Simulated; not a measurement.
Crystal: SrCo2As2.

```
CELL_PARAMETERS angstrom
-1.99076 1.99076 5.72436
1.99076 -1.99076 5.72436
1.99076 1.99076 -5.72436
ATOMIC_POSITIONS crystal
Sr 0.00000 0.00000 0.00000
As 0.64865 0.64865 0.00000
As 0.35135 0.35135 0.00000
Co 0.25000 0.75000 0.50000
Co 0.75000 0.25000 0.50000
```

The cell is a database's computed one.

Base run:

```yaml
Program: an electronic-structure code
Functional: PBE
Potentials_or_basis: built-in PAW
Cutoff: "420 eV (not typed: the program's choice for these potentials)"
k_mesh: 9 × 9 × 9
Occupations: gaussian, width 0.014 eV
Spin: collinear spin, ferromagnetic start
Starting_moments: "[0.0, 0.0, 0.0, 2.0, 2.0] μB"
```

Its results: band gap on the k mesh none (metal or under the smearing width); pressure 2.1 GPa; net moment 1.16 μB per cell; site moments Sr +0.01; As -0.00; Co +0.56 μB; largest force 0.562 eV/Å.

Problem. The run is repeated on the same cell with these changes: functional from PBE to PBEsol; occupations from gaussian, width 0.014 eV to fermi-dirac, width 0.05 eV. What comes out?

Solution. Band gap on the k mesh none (metal or under the smearing width); pressure -2.6 GPa; net moment 1.11 μB per cell; site moments Sr +0.01; As +0.00; Co +0.54 μB; largest force 0.264 eV/Å.

Caveats: the PAW data sets come from PBE, with cores solved anew for the run's functional, which leaves a small shift of forces and pressure (some runs).

Wall-clock times with 5 atoms in the input: PBE single point, 11 s on 2 threads of AMD EPYC 9R45 (Zen 5); PBEsol band structure, 44 s on 2 threads of Intel Xeon 6975P-C (Granite Rapids). Launch command: `dft run input.yaml --threads 2 --pin off --max-ram 5632MiB --backend cpu --events-out ev --progress --plain --runs-dir out`. This isn't a like-for-like benchmark. The hosts were shared, so the times are rough. The program was a development build.
